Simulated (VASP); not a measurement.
Input of a VASP 6.6.1 run:

INCAR

```
PREC = Accurate
ENCUT = 520
EDIFF = 1E-7
ISMEAR = 0
SIGMA = 0.05
LREAL = False
LASPH = True
NELM = 150
ALGO = Fast
ISIF = 2
LWAVE = False
LCHARG = False
ISPIN = 2
MAGMOM = 3 0 0 0
LORBIT = 11
LMAXMIX = 4
LDAU = True
LDAUTYPE = 1
LDAUL = 2 -1 -1
LDAUU = 3 0 0
LDAUJ = 0.7 0 0
LDAUPRINT = 1
GGA = PS
NBANDS = 30
```

The input KPOINTS:

```
regular mesh
0
Gamma
  6 6 6
```

POSCAR

```
CrAgS2
1.0
    1.7486987600      1.0096117000      6.8270012800
   -1.7486987600      1.0096117000      6.8270012800
    0.0000000000     -2.0192234000      6.8270012800
Cr Ag S
1 1 2
Direct
    0.0000000000      0.0000000000      0.0000000000
    0.1560000000      0.1560000000      0.1560000000
    0.2713000000      0.2713000000      0.2713000000
    0.7341000000      0.7341000000      0.7341000000
```

Potentials or basis: VASP PAW PBE potentials, release 64 (Cr_pv, Ag, S).

Command:

```sh
$ cat potpaw_PBE.64/Cr_pv/POTCAR potpaw_PBE.64/Ag/POTCAR potpaw_PBE.64/S/POTCAR > POTCAR
$ mpirun -np 1 vasp_std > vasp.out
```

Q: Estimate the net moment.

A: 3.00 μB per cell.

Q: What does it give for the band gap on the k mesh?

A: 1.10 eV, indirect (least direct gap 1.58 eV).

Q: Estimate the pressure.

A: -1.7 GPa.

Q: Estimate the largest force.

A: 0.384 eV/Å.

Forces on the atoms (eV/Å):
```
Cr   0.000  0.000  0.164
Ag   0.000  0.000 -0.384
S    0.000  0.000  0.230
S    0.000  0.000 -0.011
```

Caveat: the PAW data sets were made with another functional, which shifts forces and pressure a little; a cell with one magnetic atom can't hold antiferromagnetic order, which such compounds often take. The state reached can hang on the start; a lower one may exist.

Cost: the PBEsol+U single point behind this (4 atoms in its input) took 10 min (wall time) on one MPI rank of AMD EPYC 7R43 (Zen 3). The host was shared with other jobs.
